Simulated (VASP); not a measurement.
# CdSe: molecular dynamics at constant enthalpy

CdSe, P6_3mc (no. 186), 160 atoms in the cell. PBE, molecular dynamics; PAW potentials Cd, Se (PBE set).

Ensemble: NpH; Starting temperature (K): 500; Forces from: machine-learned force field; Force field trained on: 24 atoms, 2x1x2 mesh.

## Input

INCAR.step1:
```
SYSTEM = CdSe
ML_LMLFF = .True.       
ML_MODE  = run          
IBRION   = 0              ! ionic algorithm
ISYM     = 0            
ML_OUTBLOCK= 10           
TEBEG    = 500          
TEEND    = 500          
MDALGO   = 3            
ISIF     = 3              ! what is computed and relaxed
LANGEVIN_GAMMA= 5 5          
LANGEVIN_GAMMA_L= 5            
PMASS    = 500          
NSW      = 5000           ! ionic steps
POTIM    = 3.0            ! step
RANDOM_SEED= 381966 0 0    
```

INCAR.step2, as INCAR.step1 but for:
```
- LANGEVIN_GAMMA = 5 5
- LANGEVIN_GAMMA_L = 5
- NSW = 5000
+ LANGEVIN_GAMMA = 0 0
+ LANGEVIN_GAMMA_L = 0
+ NSW = 20000
```

KPOINTS:
```
k-points
0
Gamma
  1 1 1
```

POSCAR.step1:
```
CdSe
1.0
   17.2000000000      0.0000000000      0.0000000000
  -10.7500000000     18.6195461815      0.0000000000
    0.0000000000      0.0000000000     14.0400000000
Cd Se
80 80
Direct
    0.1666666667      0.0666666667      0.2500000000
    0.1666666667      0.0666666667      0.7500000000
    0.1666666667      0.2666666667      0.2500000000
    0.1666666667      0.2666666667      0.7500000000
    0.1666666667      0.4666666667      0.2500000000
    0.1666666667      0.4666666667      0.7500000000
    0.1666666667      0.6666666667      0.2500000000
    0.1666666667      0.6666666667      0.7500000000
    0.1666666667      0.8666666667      0.2500000000
    0.1666666667      0.8666666667      0.7500000000
    0.4166666667      0.0666666667      0.2500000000
    0.4166666667      0.0666666667      0.7500000000
    0.4166666667      0.2666666667      0.2500000000
    0.4166666667      0.2666666667      0.7500000000
    0.4166666667      0.4666666667      0.2500000000
    0.4166666667      0.4666666667      0.7500000000
    0.4166666667      0.6666666667      0.2500000000
    0.4166666667      0.6666666667      0.7500000000
    0.4166666667      0.8666666667      0.2500000000
    0.4166666667      0.8666666667      0.7500000000
    0.6666666667      0.0666666667      0.2500000000
    0.6666666667      0.0666666667      0.7500000000
    0.6666666667      0.2666666667      0.2500000000
    0.6666666667      0.2666666667      0.7500000000
    0.6666666667      0.4666666667      0.2500000000
    0.6666666667      0.4666666667      0.7500000000
    0.6666666667      0.6666666667      0.2500000000
    0.6666666667      0.6666666667      0.7500000000
    0.6666666667      0.8666666667      0.2500000000
    0.6666666667      0.8666666667      0.7500000000
    0.9166666667      0.0666666667      0.2500000000
    0.9166666667      0.0666666667      0.7500000000
    0.9166666667      0.2666666667      0.2500000000
    0.9166666667      0.2666666667      0.7500000000
    0.9166666667      0.4666666667      0.2500000000
    0.9166666667      0.4666666667      0.7500000000
    0.9166666667      0.6666666667      0.2500000000
    0.9166666667      0.6666666667      0.7500000000
    0.9166666667      0.8666666667      0.2500000000
    0.9166666667      0.8666666667      0.7500000000
    0.0833333333      0.1333333333      0.0000000000
    0.0833333333      0.1333333333      0.5000000000
    0.0833333333      0.3333333333      0.0000000000
    0.0833333333      0.3333333333      0.5000000000
    0.0833333333      0.5333333333      0.0000000000
    0.0833333333      0.5333333333      0.5000000000
    0.0833333333      0.7333333333      0.0000000000
    0.0833333333      0.7333333333      0.5000000000
    0.0833333333      0.9333333333      0.0000000000
    0.0833333333      0.9333333333      0.5000000000
    0.3333333333      0.1333333333      0.0000000000
    0.3333333333      0.1333333333      0.5000000000
    0.3333333333      0.3333333333      0.0000000000
    0.3333333333      0.3333333333      0.5000000000
    0.3333333333      0.5333333333      0.0000000000
    0.3333333333      0.5333333333      0.5000000000
    0.3333333333      0.7333333333      0.0000000000
    0.3333333333      0.7333333333      0.5000000000
    0.3333333333      0.9333333333      0.0000000000
    0.3333333333      0.9333333333      0.5000000000
    0.5833333333      0.1333333333      0.0000000000
    0.5833333333      0.1333333333      0.5000000000
    0.5833333333      0.3333333333      0.0000000000
    0.5833333333      0.3333333333      0.5000000000
    0.5833333333      0.5333333333      0.0000000000
    0.5833333333      0.5333333333      0.5000000000
    0.5833333333      0.7333333333      0.0000000000
    0.5833333333      0.7333333333      0.5000000000
    0.5833333333      0.9333333333      0.0000000000
[... 39 lines left out ...]
    0.6666666667      0.8666666667      0.4425000000
    0.6666666667      0.8666666667      0.9425000000
    0.9166666667      0.0666666667      0.4425000000
    0.9166666667      0.0666666667      0.9425000000
    0.9166666667      0.2666666667      0.4425000000
    0.9166666667      0.2666666667      0.9425000000
    0.9166666667      0.4666666667      0.4425000000
    0.9166666667      0.4666666667      0.9425000000
    0.9166666667      0.6666666667      0.4425000000
    0.9166666667      0.6666666667      0.9425000000
    0.9166666667      0.8666666667      0.4425000000
    0.9166666667      0.8666666667      0.9425000000
    0.0833333333      0.1333333333      0.1925000000
    0.0833333333      0.1333333333      0.6925000000
    0.0833333333      0.3333333333      0.1925000000
    0.0833333333      0.3333333333      0.6925000000
    0.0833333333      0.5333333333      0.1925000000
    0.0833333333      0.5333333333      0.6925000000
    0.0833333333      0.7333333333      0.1925000000
    0.0833333333      0.7333333333      0.6925000000
    0.0833333333      0.9333333333      0.1925000000
    0.0833333333      0.9333333333      0.6925000000
    0.3333333333      0.1333333333      0.1925000000
    0.3333333333      0.1333333333      0.6925000000
    0.3333333333      0.3333333333      0.1925000000
    0.3333333333      0.3333333333      0.6925000000
    0.3333333333      0.5333333333      0.1925000000
    0.3333333333      0.5333333333      0.6925000000
    0.3333333333      0.7333333333      0.1925000000
    0.3333333333      0.7333333333      0.6925000000
    0.3333333333      0.9333333333      0.1925000000
    0.3333333333      0.9333333333      0.6925000000
    0.5833333333      0.1333333333      0.1925000000
    0.5833333333      0.1333333333      0.6925000000
    0.5833333333      0.3333333333      0.1925000000
    0.5833333333      0.3333333333      0.6925000000
    0.5833333333      0.5333333333      0.1925000000
    0.5833333333      0.5333333333      0.6925000000
    0.5833333333      0.7333333333      0.1925000000
    0.5833333333      0.7333333333      0.6925000000
    0.5833333333      0.9333333333      0.1925000000
    0.5833333333      0.9333333333      0.6925000000
    0.8333333333      0.1333333333      0.1925000000
    0.8333333333      0.1333333333      0.6925000000
    0.8333333333      0.3333333333      0.1925000000
    0.8333333333      0.3333333333      0.6925000000
    0.8333333333      0.5333333333      0.1925000000
    0.8333333333      0.5333333333      0.6925000000
    0.8333333333      0.7333333333      0.1925000000
    0.8333333333      0.7333333333      0.6925000000
    0.8333333333      0.9333333333      0.1925000000
    0.8333333333      0.9333333333      0.6925000000
```

Commands (each step's output is kept before the next begins):
```
cat potpaw_PBE.64/Cd/POTCAR potpaw_PBE.64/Se/POTCAR > POTCAR
cp ../ML_FF ML_FF
cp INCAR.step1 INCAR
cp POSCAR.step1 POSCAR
mpirun -np 8 vasp_std > vasp.out
cp CONTCAR POSCAR
cp ../ML_FF ML_FF
cp INCAR.step2 INCAR
mpirun -np 8 vasp_std > vasp.out
```

## Result

- Mean volume (Å³/atom): 30.163
- Mean temperature (K): 464
- Standard error of the mean temperature (K): 0.2
- Spread of the conserved energy (meV/atom): 0.04
- Standard error of the mean volume (Å³/atom): 0.0056
- Mean pressure (GPa): 0.00
- First-shell coordination: Cd-Se 4.0
- Force error on the training data (eV/Å): 0.023
- Energy error on the training data (eV/atom): 0.0013

Course of the run:

| Time (fs) | Temperature (K) | Potential energy less the first (meV/atom) | Conserved energy less the first (meV/atom) | Volume (Å³/atom) |
|---|---|---|---|---|
| 30 | 455 | 0.0 | 0.00 | 30.006 |
| 4560 | 448 | 1.0 | -0.00 | 29.998 |
| 9090 | 442 | 1.8 | -0.00 | 29.798 |
| 13650 | 475 | -2.6 | -0.00 | 30.091 |
| 18690 | 475 | -2.5 | -0.01 | 30.320 |
| 23220 | 473 | -2.3 | -0.00 | 30.494 |
| 27750 | 456 | -0.0 | -0.00 | 30.226 |
| 32280 | 454 | 0.1 | -0.00 | 30.128 |
| 36810 | 462 | -0.9 | -0.01 | 29.767 |
| 41340 | 460 | -0.7 | -0.00 | 30.131 |
| 46380 | 476 | -2.8 | -0.01 | 30.184 |
| 50940 | 486 | -4.1 | -0.01 | 30.013 |
| 55470 | 479 | -3.2 | -0.01 | 30.203 |
| 60000 | 480 | -3.2 | -0.00 | 30.171 |

REPORT:
```
MDALGO =   3
        LANGEVIN_GAMMA =     0.000    0.000
      LANGEVIN_GAMMA_L =     0.000
               SCALING =       0
                 CNEXP =     9.000   14.000
                 PMASS =   500.00000
   LATTICE_CONSTRAINTS =   T T T (X,Y,Z) = 9 degree(s) of freedom
           RANDOM_SEED =            381966                0                0

   original number of atomic DOF:        480
   number of independent constraints:      0
   number of active DOF:                 480

========================================
         MD step No.      10
========================================

   p_b>      0.000     -0.014      2.120      2.106

   t_b>    500.000    459.083    262.010    455.456

  >Energies
                    E_tot             E_pot             E_kin               EPS                ES
   e_b>   -0.41724981E+03   -0.42684604E+03    0.95962305E+01    0.00000000E+00    0.00000000E+00

           RANDOM_SEED =            381966             9780                0

[... steps left out ...]

========================================
         MD step No.   20000
========================================

   p_b>      0.000     -2.112      2.235      0.123

   t_b>    500.000    486.970    101.938    479.884

  >Energies
                    E_tot             E_pot             E_kin               EPS                ES
   e_b>   -0.41725033E+03   -0.42736124E+03    0.10110913E+02    0.00000000E+00    0.00000000E+00

           RANDOM_SEED =            381966           560002               19
```

REPORT.step1:
```
MDALGO =   3
        LANGEVIN_GAMMA =     5.000    5.000
      LANGEVIN_GAMMA_L =     5.000
               SCALING =       0
                 CNEXP =     9.000   14.000
                 PMASS =   500.00000
   LATTICE_CONSTRAINTS =   T T T (X,Y,Z) = 9 degree(s) of freedom
           RANDOM_SEED =            381966                0                0

   original number of atomic DOF:        480
   number of independent constraints:      0
   number of active DOF:                 480

  Atomic velocities initialized by STEP_tb

  Lattice velocities initialized by STEP_tb

========================================
         MD step No.      10
========================================

   p_b>      0.000     29.617      1.764     31.381

   t_b>    500.000    341.995   1618.601    365.491

  >Energies
                    E_tot             E_pot             E_kin               EPS                ES
   e_b>   -0.42366791E+03   -0.43136862E+03    0.77007056E+01    0.00000000E+00    0.00000000E+00

           RANDOM_SEED =            381966            10758                0

[... steps left out ...]

========================================
         MD step No.    5000
========================================

   p_b>      0.000     -1.428      2.351      0.923

   t_b>    500.000    502.909    239.378    498.059

  >Energies
                    E_tot             E_pot             E_kin               EPS                ES
   e_b>   -0.41729863E+03   -0.42779249E+03    0.10493856E+02    0.00000000E+00    0.00000000E+00

           RANDOM_SEED =            381966           890978                4
```

OSZICAR:
```
10 T=   455. E= -.41724981E+03 F= -.42684604E+03 E0= -.42684604E+03  EK= 0.95962E+01 SP= 0.00E+00 SK= 0.00E+00
     20 T=   472. E= -.41725022E+03 F= -.42718821E+03 E0= -.42718821E+03  EK= 0.99380E+01 SP= 0.00E+00 SK= 0.00E+00
     30 T=   509. E= -.41725229E+03 F= -.42797991E+03 E0= -.42797991E+03  EK= 0.10728E+02 SP= 0.00E+00 SK= 0.00E+00
     40 T=   448. E= -.41724973E+03 F= -.42669248E+03 E0= -.42669248E+03  EK= 0.94428E+01 SP= 0.00E+00 SK= 0.00E+00
     50 T=   435. E= -.41724989E+03 F= -.42641600E+03 E0= -.42641600E+03  EK= 0.91661E+01 SP= 0.00E+00 SK= 0.00E+00
     60 T=   493. E= -.41725173E+03 F= -.42763402E+03 E0= -.42763402E+03  EK= 0.10382E+02 SP= 0.00E+00 SK= 0.00E+00
     70 T=   500. E= -.41725134E+03 F= -.42778559E+03 E0= -.42778559E+03  EK= 0.10534E+02 SP= 0.00E+00 SK= 0.00E+00
     80 T=   471. E= -.41724997E+03 F= -.42717785E+03 E0= -.42717785E+03  EK= 0.99279E+01 SP= 0.00E+00 SK= 0.00E+00
     90 T=   463. E= -.41725044E+03 F= -.42700736E+03 E0= -.42700736E+03  EK= 0.97569E+01 SP= 0.00E+00 SK= 0.00E+00
    100 T=   453. E= -.41725068E+03 F= -.42678870E+03 E0= -.42678870E+03  EK= 0.95380E+01 SP= 0.00E+00 SK= 0.00E+00
[... left out ...]
  16920 T=   460. E= -.41725019E+03 F= -.42694409E+03 E0= -.42694409E+03  EK= 0.96939E+01 SP= 0.00E+00 SK= 0.00E+00
  17440 T=   501. E= -.41725121E+03 F= -.42780419E+03 E0= -.42780419E+03  EK= 0.10553E+02 SP= 0.00E+00 SK= 0.00E+00
  17950 T=   428. E= -.41724929E+03 F= -.42627705E+03 E0= -.42627705E+03  EK= 0.90278E+01 SP= 0.00E+00 SK= 0.00E+00
  18460 T=   447. E= -.41725038E+03 F= -.42667348E+03 E0= -.42667348E+03  EK= 0.94231E+01 SP= 0.00E+00 SK= 0.00E+00
  18970 T=   467. E= -.41725107E+03 F= -.42708181E+03 E0= -.42708181E+03  EK= 0.98307E+01 SP= 0.00E+00 SK= 0.00E+00
  19490 T=   453. E= -.41725068E+03 F= -.42679357E+03 E0= -.42679357E+03  EK= 0.95429E+01 SP= 0.00E+00 SK= 0.00E+00
  20000 T=   480. E= -.41725033E+03 F= -.42736124E+03 E0= -.42736124E+03  EK= 0.10111E+02 SP= 0.00E+00 SK= 0.00E+00
```

OSZICAR.step1:
```
10 T=   365. E= -.42366791E+03 F= -.43136862E+03 E0= -.43136862E+03  EK= 0.77007E+01 SP= 0.00E+00 SK= 0.00E+00
     20 T=   358. E= -.42246746E+03 F= -.43001100E+03 E0= -.43001100E+03  EK= 0.75435E+01 SP= 0.00E+00 SK= 0.00E+00
     30 T=   466. E= -.42228913E+03 F= -.43210533E+03 E0= -.43210533E+03  EK= 0.98162E+01 SP= 0.00E+00 SK= 0.00E+00
     40 T=   408. E= -.42210333E+03 F= -.43070976E+03 E0= -.43070976E+03  EK= 0.86064E+01 SP= 0.00E+00 SK= 0.00E+00
     50 T=   345. E= -.42099078E+03 F= -.42826271E+03 E0= -.42826271E+03  EK= 0.72719E+01 SP= 0.00E+00 SK= 0.00E+00
     60 T=   362. E= -.41949561E+03 F= -.42711597E+03 E0= -.42711597E+03  EK= 0.76204E+01 SP= 0.00E+00 SK= 0.00E+00
     70 T=   391. E= -.41842038E+03 F= -.42665098E+03 E0= -.42665098E+03  EK= 0.82306E+01 SP= 0.00E+00 SK= 0.00E+00
     80 T=   423. E= -.41769965E+03 F= -.42661867E+03 E0= -.42661867E+03  EK= 0.89190E+01 SP= 0.00E+00 SK= 0.00E+00
     90 T=   450. E= -.41729932E+03 F= -.42678883E+03 E0= -.42678883E+03  EK= 0.94895E+01 SP= 0.00E+00 SK= 0.00E+00
    100 T=   460. E= -.41773361E+03 F= -.42743257E+03 E0= -.42743257E+03  EK= 0.96990E+01 SP= 0.00E+00 SK= 0.00E+00
[... left out ...]
   4230 T=   497. E= -.41529873E+03 F= -.42577596E+03 E0= -.42577596E+03  EK= 0.10477E+02 SP= 0.00E+00 SK= 0.00E+00
   4360 T=   494. E= -.41466999E+03 F= -.42507114E+03 E0= -.42507114E+03  EK= 0.10401E+02 SP= 0.00E+00 SK= 0.00E+00
   4490 T=   518. E= -.41530264E+03 F= -.42622219E+03 E0= -.42622219E+03  EK= 0.10920E+02 SP= 0.00E+00 SK= 0.00E+00
   4620 T=   524. E= -.41427825E+03 F= -.42532145E+03 E0= -.42532145E+03  EK= 0.11043E+02 SP= 0.00E+00 SK= 0.00E+00
   4740 T=   503. E= -.41528880E+03 F= -.42588887E+03 E0= -.42588887E+03  EK= 0.10600E+02 SP= 0.00E+00 SK= 0.00E+00
   4870 T=   419. E= -.41821452E+03 F= -.42704040E+03 E0= -.42704040E+03  EK= 0.88259E+01 SP= 0.00E+00 SK= 0.00E+00
   5000 T=   498. E= -.41729863E+03 F= -.42779249E+03 E0= -.42779249E+03  EK= 0.10494E+02 SP= 0.00E+00 SK= 0.00E+00
```

Limits: the forces come from a machine-learned force field (ML_FF) trained on 24 atoms, 2x1x2 mesh in a run that isn't shown, not from a calculation at each step.

VASP 6.6.1 took 239 s on 8 cores (Intel Xeon Platinum 8488C (Sapphire Rapids)), a shared host.
